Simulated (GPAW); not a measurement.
MgS (Niningerite):

```
CELL_PARAMETERS angstrom
0.00000 2.60165 2.60165
2.60165 0.00000 2.60165
2.60165 2.60165 0.00000
ATOMIC_POSITIONS crystal
S 0.50000 0.50000 0.50000
Mg 0.00000 0.00000 0.00000
```

- Program: GPAW 26.7.0
- Task: relaxation of cell and atoms
- Functional: PBEsol
- Dispersion: D4
- Potentials or basis: PAW data sets generated in the run's folder for this functional
- Cutoff: 800 eV
- Basis: pw
- k mesh: 9 × 9 × 9
- Occupations: fermi-dirac, width 0.05 eV
- Spin: no spin polarisation

At the start: pressure -2.3 GPa; volume 17.61 Å³/atom.

Q: How do energy, volume and symmetry change on relaxing?

A: Over 3 steps the energy falls by 3.8 meV/atom and the volume is 17.07 Å³/atom (-3.1 %); space group Fm-3m (No. 225, to 0.05 Å).

The path:
| step | energy change (eV) | largest force (eV/Å) | pressure (GPa) | volume (Å³) |
| --- | --- | --- | --- | --- |
| 1 | 0.0000 | 0.0000 | -2.33 | 35.22 |
| 2 | -0.0025 | 0.0000 | -1.93 | 35.03 |
| 3 | -0.0076 | 0.0000 | 0.07 | 34.14 |

Final structure:
```xyz
2
Lattice="0.0000 2.5748 2.5748 2.5748 0.0000 2.5748 2.5748 2.5748 0.0000" Properties=species:S:1:pos:R:3 pbc="T T T"
S     2.5748    2.5748    2.5748
Mg    0.0000    0.0000    0.0000
```

Caveat: the real-space grid changes only in steps as the cell moves.

The PBEsol+D4 cell relaxation behind this (2 atoms in its input) took 1.8 min (wall time) on one thread of Arm Neoverse V1. The host was shared with other jobs.
